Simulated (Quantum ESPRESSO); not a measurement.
# Hf (Im-3m) in Quantum ESPRESSO: notebook

Runs on Hf. Level: rev-vdW-DF2. Tasks: single point, equation of state.

All numbers are computed with Quantum ESPRESSO 7.5; they aren't measurements. Logs are shortened: lines on timing, memory, paths and dates and some standing lists are left out, and cuts for length are marked.

**1. Starting point**

It takes space group Im-3m (No. 229, cubic). The conventional cell has a = 3.610 Å, b = 3.610 Å, c = 3.610 Å, α = 90.00°, β = 90.00°, γ = 90.00°. Hf (site symmetry m-3m) has 8 Hf at 3.13 Å as nearest neighbours.

This isn't the form of Hf at room conditions, which is hcp.

**2. Single point, rev-vdW-DF2, 22.11 Å³/atom**

Contents of pw.in:

```
&CONTROL
  calculation = 'scf'
  prefix = 'pwscf'
  outdir = './tmp'
  pseudo_dir = './pseudo'
  tprnfor = .true.
  tstress = .true.
  disk_io = 'nowf'
/
&SYSTEM
  ibrav = 0
  nat = 1
  ntyp = 1
  ecutwfc = 58
  nbnd = 12
  input_dft = 'vdw-df2-b86r'
  occupations = 'smearing'
  smearing = 'fd'
  degauss = 0.00367493
/
&ELECTRONS
  conv_thr = 2d-10
  electron_maxstep = 120
  mixing_beta = 0.5
/
ATOMIC_SPECIES
Hf   178.4900 Hf.upf
CELL_PARAMETERS angstrom
  -1.7681529262    1.7681529262    1.7681529262
   1.7681529262   -1.7681529262    1.7681529262
   1.7681529262    1.7681529262   -1.7681529262
ATOMIC_POSITIONS crystal
Hf     0.0000000000    0.0000000000    0.0000000000
K_POINTS automatic
10 10 10 0 0 0
```

Potentials or basis: PseudoDojo 0.4.1 SR PBE standard.

Run with:

```bash
$ OMP_NUM_THREADS=1 pw.x -in pw.in > pw.out
```

pw.out:

```text
This program is part of the open-source Quantum ESPRESSO suite
     for quantum simulation of materials; please cite
         "P. Giannozzi et al., J. Phys.:Condens. Matter 21 395502 (2009);
         "P. Giannozzi et al., J. Phys.:Condens. Matter 29 465901 (2017);
         "P. Giannozzi et al., J. Chem. Phys. 152 154105 (2020);
     in publications or presentations arising from this work. More details at

     IMPORTANT: XC functional enforced from input :
     Exchange-correlation= VDW-DF2-B86R
                           (   1   4  26   0   2   0   0)
     Any further DFT definition will be discarded
     Please, verify this is what you really want

     Message from routine setup:
     using ibrav=0 with symmetry is DISCOURAGED, use correct ibrav instead

     G-vector sticks info
     --------------------
     sticks:   dense  smooth     PW     G-vecs:    dense   smooth      PW
     Sum         579     579    217                 8853     8853    1985

     Using Slab Decomposition

     bravais-lattice index     =            0
     lattice parameter (alat)  =       5.7873  a.u.
     unit-cell volume          =     149.2162 (a.u.)^3
     number of atoms/cell      =            1
     number of atomic types    =            1
     number of electrons       =        12.00
     number of Kohn-Sham states=           12
     kinetic-energy cutoff     =      58.0000  Ry
     charge density cutoff     =     232.0000  Ry
     scf convergence threshold =      2.0E-10
     mixing beta               =       0.5000
     number of iterations used =            8  plain     mixing
     Exchange-correlation= VDW-DF2-B86R
                           (   1   4  26   0   2   0   0)

     celldm(1)=   5.787344  celldm(2)=   0.000000  celldm(3)=   0.000000
     celldm(4)=   0.000000  celldm(5)=   0.000000  celldm(6)=   0.000000

     crystal axes: (cart. coord. in units of alat)
               a(1) = (  -0.577350   0.577350   0.577350 )
               a(2) = (   0.577350  -0.577350   0.577350 )
               a(3) = (   0.577350   0.577350  -0.577350 )

     reciprocal axes: (cart. coord. in units 2 pi/alat)
               b(1) = ( -0.000000  0.866025  0.866025 )
               b(2) = (  0.866025 -0.000000  0.866025 )
               b(3) = (  0.866025  0.866025  0.000000 )

     PseudoPot. # 1 for Hf read from file:
     Hf.upf
     Pseudo is Norm-conserving + core correction, Zval = 12.0
     Generated using ONCVPSP code by D. R. Hamann
     Using radial grid of 1656 points,  8 beta functions with:
                l(1) =   0
                l(2) =   0
                l(3) =   1
                l(4) =   1
                l(5) =   2
                l(6) =   2
                l(7) =   3
                l(8) =   3

     atomic species   valence    mass     pseudopotential
     Hf               12.00   178.49000     Hf( 1.00)

     48 Sym. Ops., with inversion, found

   Cartesian axes

     site n.     atom                  positions (alat units)
         1        Hf     tau(   1) = (   0.0000000   0.0000000   0.0000000  )

     number of k points=    47  Fermi-Dirac smearing, width (Ry)=  0.0037
                       cart. coord. in units 2pi/alat
        k(    1) = (   0.0000000   0.0000000   0.0000000), wk =   0.0020000
        k(    2) = (   0.0866025   0.0866025   0.0000000), wk =   0.0240000
        k(    3) = (   0.1732051   0.1732051   0.0000000), wk =   0.0240000
        k(    4) = (   0.2598076   0.2598076   0.0000000), wk =   0.0240000
        k(    5) = (   0.3464102   0.3464102   0.0000000), wk =   0.0240000
        k(    6) = (  -0.4330127  -0.4330127   0.0000000), wk =   0.0120000
[... 39 lines left out ...]
        k(   46) = (  -0.8660254  -0.0866025  -0.0866025), wk =   0.0240000
        k(   47) = (  -0.8660254  -0.8660254  -0.8660254), wk =   0.0020000

     Dense  grid:     8853 G-vectors     FFT dimensions: (  30,  30,  30)

     Initial potential from superposition of free atoms

     starting charge      11.9981, renormalised to      12.0000

     %%%%%%%%%%%%%%%%%%%%%%%%%%%%%%%%%%%%%%%%%%%%%%%%%%%%%%%%%%%%%%%%%%%%%%%%
     %                                                                      %
     % You are using vdW-DF, which was implemented by the Thonhauser group. %
     % Please cite the following two papers that made this development      %
     % possible and the two reviews that describe the various versions:     %
     %                                                                      %
     %   T. Thonhauser et al., PRL 115, 136402 (2015).                      %
     %   T. Thonhauser et al., PRB 76, 125112 (2007).                       %
     %   K. Berland et al., Rep. Prog. Phys. 78, 066501 (2015).             %
     %   D.C. Langreth et al., J. Phys.: Condens. Matter 21, 084203 (2009). %
     %                                                                      %
     % If you are calculating stress with vdW-DF, please also cite:         %
     %                                                                      %
     %   R. Sabatini et al., J. Phys.: Condens. Matter 24, 424209 (2012).   %
     %                                                                      %
     %%%%%%%%%%%%%%%%%%%%%%%%%%%%%%%%%%%%%%%%%%%%%%%%%%%%%%%%%%%%%%%%%%%%%%%%

     %%%%%%%%%%%%%%%%%%%%%%%%%%%%%%%%%%%%%%%%%%%%%%%%%%%%%%%%%%%%%%%%%%%%%%%%
     %                                                                      %
     %  vdW-DF NEWS:                                                        %
     %                                                                      %
     %  * vdW-DF3 is now available. DOI: 10.1021/acs.jctc.0c00471           %
     %    use with input_dft = 'vdW-DF3-opt1' or 'vdW-DF3-opt2'             %
     %                                                                      %
     %  * Unscreened and range-separated hybrid vdW-DF-cx functionals       %
     %    DOI: 10.1063/1.4986522 and 10.1088/1361-648X/ac2ad2               %
     %    use with input_dft = 'vdW-DF-cx0'    and 'vdW-DF-ahcx'            %
     %  * Unscreened and range-separated hybrid vdW-DF2-b86r functionals    %
     %    DOI: 10.1063/1.4986522 and DOI: 10.1103/PhysRevX.12.041003        %
     %    use with input_dft = 'vdW-DF2-br0' and 'vdW-DF2-ahbr'             %
[... 30 lines left out ...]

     total energy              =    -112.85139264 Ry
     estimated scf accuracy    <       0.00005817 Ry
[... 19 lines left out ...]
     total energy              =    -112.85139830 Ry
     estimated scf accuracy    <          2.4E-09 Ry

     iteration #  7     ecut=    58.00 Ry     beta= 0.50
     Davidson diagonalization with overlap
     ethr =  2.04E-11,  avg # of iterations =  2.0

     total energy              =    -112.85139830 Ry
     estimated scf accuracy    <          5.1E-10 Ry

     iteration #  8     ecut=    58.00 Ry     beta= 0.50
     Davidson diagonalization with overlap
     ethr =  4.25E-12,  avg # of iterations =  2.0

     End of self-consistent calculation

          k = 0.0000 0.0000 0.0000 (  1061 PWs)   bands (ev):

   -47.0513 -15.3313 -15.3313 -15.3313   7.3369  15.8581  15.8581  15.8581
    18.6726  18.6726  27.7079  27.7079

          k = 0.0866 0.0866 0.0000 (  1097 PWs)   bands (ev):

   -47.0444 -15.4192 -15.3587 -15.3317   7.7086  15.6061  15.7455  16.2286
    18.3121  18.6739  28.0362  28.3741

          k = 0.1732 0.1732 0.0000 (  1099 PWs)   bands (ev):

   -47.0264 -15.6432 -15.4298 -15.3327   8.7156  15.0231  15.2352  17.3054
    18.0628  18.7404  28.3046  29.7856

          k = 0.2598 0.2598 0.0000 (  1110 PWs)   bands (ev):

   -47.0040 -15.9086 -15.5161 -15.3340   9.9768  14.4118  14.7149  18.3393
    18.9654  18.9702  27.0776  27.7845

          k = 0.3464 0.3464 0.0000 (  1110 PWs)   bands (ev):

   -46.9858 -16.1151 -15.5846 -15.3351  10.7900  13.9793  15.0226  18.5775
    19.3126  20.9079  25.5411  25.5850

          k =-0.4330-0.4330 0.0000 (  1108 PWs)   bands (ev):

   -46.9789 -16.1921 -15.6106 -15.3355  10.9652  13.8255  15.5753  18.5005
    19.5091  22.0254  24.6455  24.9587

          k = 0.1732 0.0866 0.0866 (  1100 PWs)   bands (ev):

   -47.0319 -15.5734 -15.3895 -15.3526   8.4043  15.2643  15.3234  17.0007
    17.8988  18.8428  28.5705  29.2894

          k = 0.2598 0.1732 0.0866 (  1105 PWs)   bands (ev):

   -47.0117 -15.8024 -15.4753 -15.3621   9.5934  14.6395  14.7541  17.8701
    18.4255  19.1118  27.9093  29.1125

          k = 0.3464 0.2598 0.0866 (  1103 PWs)   bands (ev):

   -46.9914 -16.0187 -15.5698 -15.3655  10.7440  14.1424  14.5383  18.2585
    19.3279  20.2750  25.9723  27.1006
[... 58 lines left out ...]
   -46.9763 -16.0164 -15.7193 -15.4890  12.5078  13.6387  14.2747  19.1213
    19.5382  22.0794  23.7578  26.5030

          k = 0.0000-0.0866 0.2598 (  1104 PWs)   bands (ev):

   -47.0201 -15.6440 -15.4588 -15.4009   9.0552  15.3213  15.3291  16.9333
    17.1810  19.3839  28.5948  29.9156

          k = 0.5196 0.3464 0.3464 (  1133 PWs)   bands (ev):

   -46.9737 -15.8789 -15.8789 -15.5157  12.9529  13.9331  13.9331  19.4476
    19.4476  20.9805  25.2926  25.2926

          k =-0.0000-0.1732 0.3464 (  1107 PWs)   bands (ev):

   -46.9982 -15.8965 -15.5465 -15.3991  10.3027  14.5854  14.7531  17.3506
    18.8406  19.4933  26.6381  29.0494

          k = 0.0866-0.0866 0.3464 (  1107 PWs)   bands (ev):

   -47.0008 -15.8128 -15.5432 -15.4449  10.1726  14.6202  15.2080  16.7492
    18.2895  19.5905  27.0755  30.3484

          k = 0.0000-0.2598 0.4330 (  1113 PWs)   bands (ev):

   -46.9805 -16.0941 -15.6161 -15.3967  11.1345  14.3420  14.5790  17.7628
    19.6596  20.7949  25.3334  27.0302

          k = 0.0866-0.1732 0.4330 (  1113 PWs)   bands (ev):

   -46.9815 -15.9940 -15.6433 -15.4522  11.3144  13.9750  14.8910  17.2754
    19.2956  20.3017  25.8387  28.9290
[... 23 lines left out ...]
   -46.9775 -15.9789 -15.6211 -15.6211  13.1615  13.6113  13.6113  19.4912
    19.4912  21.7669  24.0182  26.7905

          k = 0.4330 0.4330 0.3464 (  1126 PWs)   bands (ev):

   -46.9747 -15.8954 -15.7484 -15.6303  13.3615  13.5900  14.0558  19.5313
    19.6512  20.5848  24.9762  26.2877

          k = 0.0000 0.0000 0.3464 (  1108 PWs)   bands (ev):

   -47.0035 -15.6871 -15.5340 -15.5340   9.9667  15.2897  15.8388  15.8388
    17.2749  19.6652  27.5638  31.2832

          k =-0.0000-0.0866 0.4330 (  1104 PWs)   bands (ev):

   -46.9831 -15.8684 -15.6251 -15.5620  11.1201  14.1578  15.6873  16.4593
    18.5992  19.4266  26.8262  30.7280

          k = 0.0000-0.1732 0.5196 (  1122 PWs)   bands (ev):

   -46.9664 -16.0391 -15.6976 -15.5544  11.9420  13.6582  15.3889  16.7268
    19.8835  20.5234  25.7291  28.7010

          k = 0.0866-0.0866 0.5196 (  1116 PWs)   bands (ev):

   -46.9653 -15.9665 -15.7374 -15.5991  12.0712  13.3897  15.6867  17.0414
    18.9404  20.2597  26.4146  28.9481

          k =-0.8660-0.2598-0.2598 (  1124 PWs)   bands (ev):

   -46.9601 -16.1044 -15.7249 -15.5501  12.0931  13.7651  15.2705  16.4610
    21.0436  21.7154  24.1759  27.2543

          k =-0.7794-0.1732-0.2598 (  1122 PWs)   bands (ev):

   -46.9543 -16.0368 -15.8184 -15.5973  12.5389  13.1701  15.1502  17.4492
    19.8686  22.2856  24.2278  26.8139

          k =-0.6928-0.1732-0.1732 (  1129 PWs)   bands (ev):

   -46.9496 -15.9571 -15.9571 -15.5996  12.9292  12.9292  14.6444  19.0951
    19.0951  22.8823  24.7076  24.7076

          k =-0.0000-0.0000 0.5196 (  1120 PWs)   bands (ev):

   -46.9643 -15.8693 -15.7205 -15.7205  11.9545  13.3881  16.7114  16.7114
    18.8260  18.9112  27.8716  29.3615

          k = 0.0000-0.0866 0.6062 (  1125 PWs)   bands (ev):

   -46.9491 -15.9714 -15.7962 -15.7419  12.3823  12.7687  16.9714  17.0004
    19.7362  20.2676  26.1357  27.1253

          k =-0.8660-0.1732-0.1732 (  1130 PWs)   bands (ev):

   -46.9433 -16.0246 -15.8247 -15.7348  12.3505  12.7017  16.8313  16.9555
    21.4547  21.6020  23.7274  25.7222

          k =-0.7794-0.0866-0.1732 (  1112 PWs)   bands (ev):

   -46.9390 -15.9772 -15.8974 -15.7593  12.3640  12.3845  16.6605  18.7294
    19.9634  22.2089  24.0278  25.0852

          k = 0.0000 0.0000 0.6928 (  1112 PWs)   bands (ev):

   -46.9350 -15.9305 -15.8744 -15.8744  12.1574  12.1645  18.5861  18.5861
    19.9046  20.4262  25.1764  25.1764

          k =-0.8660-0.0866-0.0866 (  1108 PWs)   bands (ev):

   -46.9296 -15.9591 -15.9039 -15.8795  11.9552  11.9932  18.9219  19.0872
    21.2537  21.7488  23.0651  23.7732

          k =-0.8660-0.8660-0.8660 (  1144 PWs)   bands (ev):

   -46.9244 -15.9338 -15.9338 -15.9338  11.7461  11.7461  21.1790  21.1790
    21.1790  21.7546  21.7546  21.7546

     the Fermi energy is    14.3892 ev

!    total energy              =    -112.85139830 Ry
     estimated scf accuracy    <          3.5E-12 Ry
     smearing contrib. (-TS)   =      -0.00099653 Ry
     internal energy E=F+TS    =    -112.85040177 Ry

     The total energy is F=E-TS. E is the sum of the following terms:
     one-electron contribution =     -19.91694223 Ry
     hartree contribution      =      14.03067415 Ry
     xc contribution           =     -28.54469650 Ry
     ewald contribution        =     -78.41943719 Ry

     convergence has been achieved in   8 iterations

     Forces acting on atoms (cartesian axes, Ry/au):

     atom    1 type  1   force =     0.00000000    0.00000000    0.00000000

     Total force =     0.000000     Total SCF correction =     0.000000

     Computing stress (Cartesian axis) and pressure

          total   stress  (Ry/bohr**3)                   (kbar)     P=      -19.93
  -0.00013552   0.00000000   0.00000000          -19.93        0.00        0.00
   0.00000000  -0.00013552   0.00000000            0.00      -19.93        0.00
   0.00000000   0.00000000  -0.00013552            0.00        0.00      -19.93

=------------------------------------------------------------------------------=
   JOB DONE.
=------------------------------------------------------------------------------=
```

Run time: 79 s. Hardware: 1 thread of AMD EPYC 9R14 (Zen 4), shared host; peak memory 0.07 GiB.

Results:

| Property | Result |
| --- | --- |
| Free energy | -1535.4215 eV |
| Pressure | -2.0 GPa |
| Band gap on the k mesh | none (metal or under the smearing width) |

Caveat: the potentials were made for another functional, which shifts forces and pressure.

**3. Single point, rev-vdW-DF2, 22.58 Å³/atom**

Changes to pw.in since step 2:

```diff
@@ -28,5 +28,5 @@
 CELL_PARAMETERS angstrom
-  -1.7681529262    1.7681529262    1.7681529262
-   1.7681529262   -1.7681529262    1.7681529262
-   1.7681529262    1.7681529262   -1.7681529262
+  -1.7806051177    1.7806051177    1.7806051177
+   1.7806051177   -1.7806051177    1.7806051177
+   1.7806051177    1.7806051177   -1.7806051177
 ATOMIC_POSITIONS crystal
```

Potentials or basis: PseudoDojo 0.4.1 SR PBE standard.

Run with:

```bash
$ OMP_NUM_THREADS=1 pw.x -in pw.in > pw.out
```

Run time: 80 s. Hardware: 1 thread of AMD EPYC 9R14 (Zen 4), shared host; peak memory 0.07 GiB.

It converged, with:

| Property | Result |
| --- | --- |
| Free energy | -1535.4127 eV |
| Pressure | -4.0 GPa |
| Band gap on the k mesh | none (metal or under the smearing width) |

Caveat: the potentials were made for another functional, which shifts forces and pressure.

**4. Single point, rev-vdW-DF2, 23.05 Å³/atom**

Changes to pw.in since step 3:

```diff
@@ -28,5 +28,5 @@
 CELL_PARAMETERS angstrom
-  -1.7806051177    1.7806051177    1.7806051177
-   1.7806051177   -1.7806051177    1.7806051177
-   1.7806051177    1.7806051177   -1.7806051177
+  -1.7928855410    1.7928855410    1.7928855410
+   1.7928855410   -1.7928855410    1.7928855410
+   1.7928855410    1.7928855410   -1.7928855410
 ATOMIC_POSITIONS crystal
```

Run with:

```bash
$ OMP_NUM_THREADS=1 pw.x -in pw.in > pw.out
```

It took 79 s on 1 thread of AMD EPYC 9R14 (Zen 4), shared host; peak memory 0.07 GiB.

It converged, with:

```
Free energy            : -1535.3983 eV
Pressure               : -5.8 GPa
Band gap on the k mesh : none (metal or under the smearing width)
```

Caveat: the potentials were made for another functional, which shifts forces and pressure.

**5. Single point, rev-vdW-DF2, 23.52 Å³/atom**

Changes to pw.in since step 4:

```diff
@@ -28,5 +28,5 @@
 CELL_PARAMETERS angstrom
-  -1.7928855410    1.7928855410    1.7928855410
-   1.7928855410   -1.7928855410    1.7928855410
-   1.7928855410    1.7928855410   -1.7928855410
+  -1.8050000000    1.8050000000    1.8050000000
+   1.8050000000   -1.8050000000    1.8050000000
+   1.8050000000    1.8050000000   -1.8050000000
 ATOMIC_POSITIONS crystal
```

Run with:

```bash
$ OMP_NUM_THREADS=1 pw.x -in pw.in > pw.out
```

Wall time 79 s (1 thread of AMD EPYC 9R14 (Zen 4), shared host); peak memory 0.07 GiB.

Results (log left out):

```
Free energy            : -1535.3787 eV
Pressure               : -7.5 GPa
Band gap on the k mesh : none (metal or under the smearing width)
```

Caveat: the potentials were made for another functional, which shifts forces and pressure.

**6. Single point, rev-vdW-DF2, 23.99 Å³/atom**

Changes to pw.in since step 5:

```diff
@@ -28,5 +28,5 @@
 CELL_PARAMETERS angstrom
-  -1.8050000000    1.8050000000    1.8050000000
-   1.8050000000   -1.8050000000    1.8050000000
-   1.8050000000    1.8050000000   -1.8050000000
+  -1.8169539908    1.8169539908    1.8169539908
+   1.8169539908   -1.8169539908    1.8169539908
+   1.8169539908    1.8169539908   -1.8169539908
 ATOMIC_POSITIONS crystal
```

Potentials or basis: PseudoDojo 0.4.1 SR PBE standard.

Run with:

```bash
$ OMP_NUM_THREADS=1 pw.x -in pw.in > pw.out
```

Run time: 79 s. Hardware: 1 thread of AMD EPYC 9R14 (Zen 4), shared host; peak memory 0.07 GiB.

The run converged. Its results:

```yaml
Free_energy: -1535.3544 eV
Pressure: -9.0 GPa
Band_gap_on_the_k_mesh: none (metal or under the smearing width)
```

Caveat: the potentials were made for another functional, which shifts forces and pressure.

**7. Single point, rev-vdW-DF2, 24.46 Å³/atom**

Changes to pw.in since step 6:

```diff
@@ -28,5 +28,5 @@
 CELL_PARAMETERS angstrom
-  -1.8169539908    1.8169539908    1.8169539908
-   1.8169539908   -1.8169539908    1.8169539908
-   1.8169539908    1.8169539908   -1.8169539908
+  -1.8287527239    1.8287527239    1.8287527239
+   1.8287527239   -1.8287527239    1.8287527239
+   1.8287527239    1.8287527239   -1.8287527239
 ATOMIC_POSITIONS crystal
```

Run with:

```bash
$ OMP_NUM_THREADS=1 pw.x -in pw.in > pw.out
```

Wall time 79 s (1 thread of AMD EPYC 9R14 (Zen 4), shared host); peak memory 0.07 GiB.

The run converged. Its results:

```
Free energy            : -1535.3259 eV
Pressure               : -10.4 GPa
Band gap on the k mesh : none (metal or under the smearing width)
```

Caveat: the potentials were made for another functional, which shifts forces and pressure.

**8. Single point, rev-vdW-DF2, 24.93 Å³/atom**

Changes to pw.in since step 7:

```diff
@@ -28,5 +28,5 @@
 CELL_PARAMETERS angstrom
-  -1.8287527239    1.8287527239    1.8287527239
-   1.8287527239   -1.8287527239    1.8287527239
-   1.8287527239    1.8287527239   -1.8287527239
+  -1.8404011445    1.8404011445    1.8404011445
+   1.8404011445   -1.8404011445    1.8404011445
+   1.8404011445    1.8404011445   -1.8404011445
 ATOMIC_POSITIONS crystal
```

Run with:

```bash
$ OMP_NUM_THREADS=1 pw.x -in pw.in > pw.out
```

Wall time 79 s (1 thread of AMD EPYC 9R14 (Zen 4), shared host); peak memory 0.07 GiB.

It converged, with:

```yaml
Free_energy: -1535.2935 eV
Pressure: -11.6 GPa
Band_gap_on_the_k_mesh: none (metal or under the smearing width)
```

Caveat: the potentials were made for another functional, which shifts forces and pressure.

**9. Equation of state, rev-vdW-DF2**

Potentials or basis: PseudoDojo 0.4.1 SR PBE standard.

No new run: the results of the series are fitted here.

Results:

```
Equilibrium volume : 21.70 Å³/atom (rough: see the caveat)
Bulk modulus       : 107 GPa (rough)
```

Energy against volume, from the lowest point:
```
volume (Å³/atom)  energy (meV/atom)
          22.112               0.00
          22.582               8.79
          23.052              23.24
          23.523              42.84
          23.993              67.12
          24.464              95.62
          24.934             127.96
```

Caveat: the potentials were made for another functional, which shifts forces and pressure; the minimum lies near or beyond the end of the volumes run. Spin-orbit coupling is left out, which matters for the levels of Hf.
